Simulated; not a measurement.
What is wrong with this input? (Ti₅Al₂C₃)

The input below was meant for crystalline Ti₅Al₂C₃, with PBE, plane waves and PAW.

```yaml
crystal:
  lattice:
    - [1.5365681492, 0.8871380346, 16.2062720596]
    - [-1.5365681492, 0.8871380346, 16.2062720596]
    - [0.0, -1.7742760691, 16.2062720596]
  atoms:
    - { symbol: Ti, position: [0.5, 0.5, 0.5] }
    - { symbol: Ti, position: [0.784806, 0.784806, 0.784806] }
    - { symbol: Ti, position: [0.690151, 0.690151, 0.690151] }
    - { symbol: Ti, position: [0.309849, 0.309849, 0.309849] }
    - { symbol: Ti, position: [0.215194, 0.215194, 0.215194] }
    - { symbol: Al, position: [0.596098, 0.596098, 0.596098] }
    - { symbol: Al, position: [0.403902, 0.403902, 0.403902] }
    - { symbol: C, position: [0.860022, 0.860022, 0.860022] }
    - { symbol: C, position: [0.139978, 0.139978, 0.139978] }
    - { symbol: C, position: [0.0, 0.0, 0.0] }
basis:
  ecutwfc: 420
kpoints:
  mp_grid: { grid: [12, 12, 12] }
hamiltonian:
  xc: pbe
scf:
  occupations: { method: gaussian, width: 0.1 }
output:
  forces: true
  stress: true
  eigenvalues: true
magnetization:
  spin_orbit: true
```

Command:

```bash
dft run input.yaml --threads 2 --pin off --max-ram 5120MiB --backend cpu --events-out ev --progress --plain --runs-dir out
```

From the log:

```text
Error: inconsistent input (magnetization.spin_orbit, magnetization.noncollinear): true requires noncollinear: true — spin–orbit coupling acts on 2-spinor wavefunctions; set both flags
```

**Question.** Name the fault and the cure.

**Answer.** The fault is spin-orbit coupling without non-collinear spin. The coupling acts on two-component spinors. The cure is the spin-orbit key removed, as no coupling was intended (to keep it, non-collinear spin must be switched on).

Mended input, as a difference:

```diff
-magnetization:
-  spin_orbit: true
```

The mended run converges, with no gap, a largest force of 0.172 eV/Å.

The mended run took 98 s on 2 threads of Arm Neoverse N1, on a shared host, peak memory 1 GiB.